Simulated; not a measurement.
Crystal: PtS.

```
Pt S
1.0
     3.49446    0.00000    0.00000
     0.00000    3.49446    0.00000
     0.00000    0.00000    6.11629
Pt S
2 2
Direct
  0.00000 0.50000 0.00000
  0.50000 0.00000 0.50000
  0.00000 0.00000 0.25000
  0.00000 0.00000 0.75000
```

The cell comes from a database or a generator and needn't be the stable form of this composition.

Base run:

| Property | Result |
| --- | --- |
| Program | unnamed code |
| Functional | PBE |
| Potentials or basis | all-electron LAPW, scalar-relativistic |
| Cutoff | 281 eV (chosen from the basis error) |
| Basis error allowed | 0.002 eV/atom |
| k mesh | 8 × 8 × 5 |
| Occupations | fermi-dirac, width 0.05 eV |
| Spin | no spin polarisation |

Its results: band gap on the k mesh 0.49 eV, direct; pressure 2.6 GPa.

Q: The run is repeated on the same cell with these changes: functional from PBE to LDA. What comes out?

A: Band gap on the k mesh 0.41 eV, direct; pressure -5.9 GPa.

LDA binds more tightly than PBE, so the same cell stands under less pressure.

Caveats: spin-orbit coupling is left out, which moves the levels of the heavy elements.

Wall-clock times with 4 atoms in the input: LDA band structure, 41 s; PBE band structure, 44 s. They ran on 2 threads of Intel Xeon Platinum 8259CL (Skylake/Cascade Lake). The times give a sense of scale, and aren't a controlled comparison. The hosts were shared, and the program was a development build.
